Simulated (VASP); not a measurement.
A run of VASP 6.6.1:

Contents of INCAR:

```
PREC = Accurate
ENCUT = 600
EDIFF = 1E-7
ISMEAR = 0
SIGMA = 0.03
LREAL = False
LASPH = True
NELM = 80
ALGO = Normal
ISIF = 3
LWAVE = False
LCHARG = False
GGA = PS
IBRION = 2
NSW = 90
EDIFFG = -0.005
LATTICE_CONSTRAINTS = .TRUE. .TRUE. .FALSE.
```

File KPOINTS:

```
regular mesh
0
Gamma
  12 12 1
```

File POSCAR:

```
MoSe2                                   
1.0
    3.2686854405      0.0000000000      0.0000000000
   -1.6343427202      2.8307646308      0.0000000000
    0.0000000000      0.0000000000     21.2250000000
  Se              Mo            
     2     1
Direct
     0.3333333300000021    0.6666666699999979    0.4215596036731337
     0.3333333300000021    0.6666666699999979    0.5784403963268664
     0.6666666699999979    0.3333333300000021    0.5000000000000000
```

Potentials or basis: VASP PAW PBE potentials, release 64 (Se, Mo_sv).

The run is started by

```bash
$ cat potpaw_PBE.64/Se/POTCAR potpaw_PBE.64/Mo_sv/POTCAR > POTCAR
$ mpirun -np 1 vasp_std > vasp.out
```

Hardware: 1 thread of Intel(R) Xeon(R) Platinum 8488C (Sapphire Rapids) (shared host).

Estimate the wall time of this run.

Wall time 3.3 min on 1 thread of Intel(R) Xeon(R) Platinum 8488C (Sapphire Rapids), on a shared host, peak memory 0.43 GiB. Counts: scf iterations 38, k points 19, ion steps 3.
